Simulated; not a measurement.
# HfO$_{2}$: Co on a Hf site

Level of theory: DFT PBEsol, scalar-relativistic, plane waves, PAW. Run with 420 eV cutoff, 2×2×2 k-mesh, shifted by half a step, Gaussian smearing of 0.01 eV, collinear spin.

Host crystal, relaxed:

```
Hf O
1.0
     4.83012    0.00000    0.00000
     0.00000    4.83012    0.00000
     0.00000    0.00000    3.20972
Hf O
2 4
Direct
  0.00000 0.00000 0.00000
  0.50000 0.50000 0.50000
  0.19497 0.80503 0.50000
  0.30503 0.30503 0.00000
  0.69497 0.69497 0.00000
  0.80503 0.19497 0.50000
```

Supercell of 48 atoms, rows in host cell vectors: 1 1 -2; -1 1 2; 1 -1 2. Atoms relax at the host's cell, keeping the symmetry that the supercell leaves at the site. The cell is small, so energies carry finite-size errors of tenths of an eV. The host's Kohn–Sham gap is 3.89 eV.

Spin-orbit coupling is left out, which matters for the bands and energies of heavy elements.

Defect: Co on a Hf site, charge 0.

Command:

```bash
dft run input.yaml --threads 4 --pin off --max-ram 10240MiB --backend cpu --events-out ev --progress --plain --runs-dir out
```

The input:

```yaml
crystal:
  lattice:
    - [4.8301248088, 4.8301248088, -6.4194329124]
    - [-4.8301248088, 4.8301248088, 6.4194329124]
    - [4.8301248088, -4.8301248088, 6.4194329124]
  atoms:
    - { symbol: Co, position: [0.5, 0.5, 0.0], spin: 1.0 }
    - { symbol: Hf, position: [0.5, 0.7460496514, 0.2460496514] }
    - { symbol: Hf, position: [0.5, 0.0, 0.5] }
    - { symbol: Hf, position: [0.5, 0.2539503486, 0.7539503486] }
    - { symbol: Hf, position: [0.0, 0.0, 0.0] }
    - { symbol: Hf, position: [0.0, 0.25, 0.25] }
    - { symbol: Hf, position: [0.0, 0.5, 0.5] }
    - { symbol: Hf, position: [0.0, 0.75, 0.75] }
    - { symbol: Hf, position: [0.5, 0.3744662666, 0.3742134147] }
    - { symbol: Hf, position: [0.5, 0.6255337334, 0.6257865853] }
    - { symbol: Hf, position: [0.5, 0.8742134147, 0.8744662666] }
    - { symbol: Hf, position: [0.5, 0.1257865853, 0.1255337334] }
    - { symbol: Hf, position: [-0.0057291167, 0.8711237643, 0.3711237643] }
    - { symbol: Hf, position: [0.0057291167, 0.1288762357, 0.6288762357] }
    - { symbol: Hf, position: [0.0057291167, 0.3768528811, 0.8768528811] }
    - { symbol: Hf, position: [-0.0057291167, 0.6231471189, 0.1231471189] }
    - { symbol: O, position: [0.5, 0.521719487, 0.212890031] }
    - { symbol: O, position: [0.5, 0.7762006057, 0.4705323963] }
    - { symbol: O, position: [0.5, 0.0294676037, 0.7237993943] }
    - { symbol: O, position: [0.5, 0.287109969, 0.978280513] }
    - { symbol: O, position: [0.9981498768, 0.0268724229, 0.2215726441] }
    - { symbol: O, position: [1.0018501232, 0.2784273559, 0.4731275771] }
    - { symbol: O, position: [1.0018501232, 0.5287225462, 0.7234227674] }
    - { symbol: O, position: [0.9981498768, 0.7765772326, 0.9712774538] }
    - { symbol: O, position: [0.3048813834, 0.1501836606, 0.1546977227] }
    - { symbol: O, position: [0.3058221301, 0.4029110651, 0.4029110651] }
    - { symbol: O, position: [0.3048813834, 0.6546977227, 0.6501836606] }
    - { symbol: O, position: [0.3058221301, 0.9029110651, 0.9029110651] }
    - { symbol: O, position: [0.7989847234, 0.6494923617, 0.1494923617] }
    - { symbol: O, position: [0.8042768944, 0.9024429785, 0.4024429785] }
    - { symbol: O, position: [0.8069177823, 0.1534588911, 0.6534588911] }
    - { symbol: O, position: [0.8042768944, 0.4018339159, 0.9018339159] }
    - { symbol: O, position: [0.6951186166, 0.3453022773, 0.3498163394] }
    - { symbol: O, position: [0.6941778699, 0.5970889349, 0.5970889349] }
    - { symbol: O, position: [0.6951186166, 0.8498163394, 0.8453022773] }
    - { symbol: O, position: [0.6941778699, 0.0970889349, 0.0970889349] }
    - { symbol: O, position: [0.1930822177, 0.8465411089, 0.3465411089] }
    - { symbol: O, position: [0.1957231056, 0.0975570215, 0.5975570215] }
    - { symbol: O, position: [0.2010152766, 0.3505076383, 0.8505076383] }
    - { symbol: O, position: [0.1957231056, 0.5981660841, 0.0981660841] }
    - { symbol: O, position: [0.5, 0.2237993943, 0.5294676037] }
    - { symbol: O, position: [0.5, 0.478280513, 0.787109969] }
    - { symbol: O, position: [0.5, 0.712890031, 0.021719487] }
    - { symbol: O, position: [0.5, 0.9705323963, 0.2762006057] }
    - { symbol: O, position: [0.9981498768, 0.7215726441, 0.5268724229] }
    - { symbol: O, position: [1.0018501232, 0.9731275771, 0.7784273559] }
    - { symbol: O, position: [1.0018501232, 0.2234227674, 0.0287225462] }
    - { symbol: O, position: [0.9981498768, 0.4712774538, 0.2765772326] }
  host:
    lattice:
      - [4.8301248088, 0.0, 0.0]
      - [0.0, 4.8301248088, 0.0]
      - [0.0, 0.0, 3.2097164562]
    atoms:
      - { symbol: Hf, position: [0.0, 0.0, 0.0] }
      - { symbol: Hf, position: [0.5, 0.5, 0.5] }
      - { symbol: O, position: [0.1949699035, 0.8050300965, 0.5] }
      - { symbol: O, position: [0.3050300965, 0.3050300965, 0.0] }
      - { symbol: O, position: [0.6949699035, 0.6949699035, 0.0] }
      - { symbol: O, position: [0.8050300965, 0.1949699035, 0.5] }
basis:
  ecutwfc: 420
  xc_grid: 2
kpoints:
  mp_grid: { grid: [2, 2, 2], shift: [0.5, 0.5, 0.5] }
hamiltonian:
  xc: pbesol
scf:
  occupations: { method: gaussian, width: 0.01 }
output:
  forces: true
  stress: false
  eigenvalues: true
  populations: true
  charged_corrections:
    defect_position: [0.5, 0.5, 0.0]
    epsilon: [[27.3137, 0.0, 0.0], [0.0, 27.3137, 0.0], [0.0, 0.0, 31.239]]
magnetization:
  spin_polarized: true
relax:
  adjacent_minimum: "off"
  f_tol: 0.025
  max_steps: 45
```

From the output:

```
Warning: RAYON_NUM_THREADS=4 ignored (pool sized by the plan → 4); use --threads N
Crystal: 48 atoms, lattice volume = 599.064 Å³
Basis set: ecut = 420 eV, 11689 PW (Γ), exchange–correlation on 128×128×128 points (8 copies of the dense FFT grid, shifted against one another)
Bands: 360, of which v1, the nominal top of the filled ones, is band 300 counted from 1 (299 counted from 0)
Symmetry: 8 space group operations
Space group: Fmmm (ITA 69), of the structure as read, at distance tolerance 8.4e-5 Å
k-points: 3 of 8
relax step   1: F+E_penalty+E_count = -257087.11693577 eV  Δ(F+E_penalty+E_count) = +0.000e0 eV  max|allowed force component| = 9.413e-1 eV/Å  Δτ_max = 0.0000 Å
relax step   2: F+E_penalty+E_count = -257087.29170780 eV  Δ(F+E_penalty+E_count) = -1.748e-1 eV  max|allowed force component| = 5.965e-1 eV/Å  Δτ_max = 0.0474 Å
relax step   3: F+E_penalty+E_count = -257087.35321817 eV  Δ(F+E_penalty+E_count) = -6.151e-2 eV  max|allowed force component| = 2.115e-1 eV/Å  Δτ_max = 0.0783 Å
relax step   4: F+E_penalty+E_count = -257087.36732870 eV  Δ(F+E_penalty+E_count) = -1.411e-2 eV  max|allowed force component| = 5.033e-2 eV/Å  Δτ_max = 0.0141 Å
relax step   5: F+E_penalty+E_count = -257087.36813216 eV  Δ(F+E_penalty+E_count) = -8.035e-4 eV  max|allowed force component| = 1.153e-2 eV/Å  Δτ_max = 0.0027 Å
SCF converged after 8 iterations
Free energy (F): -257087.368132 eV
E sigma→0 (E₀):  -257087.368132 eV
Fermi energy:    12.411146 eV
```

The relaxation gained 0.25 eV in 5 steps. The run took 4.1 min on 4 threads of AMD EPYC 7B13 (Zen 3), on a shared host, peak memory 3.9 GiB.